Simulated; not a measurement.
How much do the gradients of Hg3AsS4Cl depend on the method?

Cell: a refined structure from the COD, its atoms then relaxed with PBE in this cell.

```cif
data_Hg3AsS4Cl
_symmetry_space_group_name_H-M 'P6_3mc'
_symmetry_Int_Tables_number 186
_cell_length_a 7.4310
_cell_length_b 7.4310
_cell_length_c 9.0030
_cell_angle_alpha 90.000
_cell_angle_beta 90.000
_cell_angle_gamma 120.000
loop_
_atom_site_label
_atom_site_type_symbol
_atom_site_symmetry_multiplicity
_atom_site_Wyckoff_symbol
_atom_site_fract_x
_atom_site_fract_y
_atom_site_fract_z
Hg Hg 6 c 0.4964 0.9929 0.2451
As As 2 a 0.0000 0.0000 0.2255
S9 S 6 c 0.2971 0.1485 0.3658
S15 S 2 b 0.3333 0.6667 0.1013
Cl Cl 2 b 0.6667 0.3333 0.0280
```

One atom of each set is listed.

First run. Computed with an electronic-structure code: DFT, PBE, plane waves and PAW, scalar-relativistic, 420 eV cutoff, Γ-centred 5×5×3 k-points, Fermi–Dirac smearing 0.02 eV.

| site | V_zz (10²¹ V/m²) | η |
| --- | --- | --- |
| Hg | 36.0 | 0.34 |
| As | -15.08 | 0.00 |
| S9 | 9.37 | 0.61 |
| S15 | -3.44 | 0.00 |
| Cl | 1.20 | 0.00 |

Second run. The same atoms and settings, except that spin–orbit coupling is included (fully relativistic PAW files).

Problem. Given the first result, estimate the second.

Solution. 

| site | V_zz | η | change of V_zz |
| --- | --- | --- | --- |
| Hg | 35.5 | 0.34 | -0.45 |
| As | -15.12 | 0.00 | -0.04 |
| S9 | 9.25 | 0.63 | -0.12 |
| S15 | -3.50 | 0.00 | -0.06 |
| Cl | 1.21 | 0.00 | +0.01 |

The largest change of V_zz is on Hg, from 36.0 to 35.5. In per cent, |V_zz| changes by -1 on Hg, 0 on As, -1 to +2 on S, +1 on Cl (all sites that start above 0.5).

Run times: of two timed runs behind this (inputs of 18 atoms), the shorter took 2.2 min of wall time and the longer 9.7 min, on one thread of AMD EPYC 7R13 (Zen 3). Launch command: `dft run input.yaml --threads 1 --pin off --max-ram 3072MiB --backend cpu --events-out ev --progress --plain --runs-dir out`. The hosts were shared with other jobs. The program was a development build.
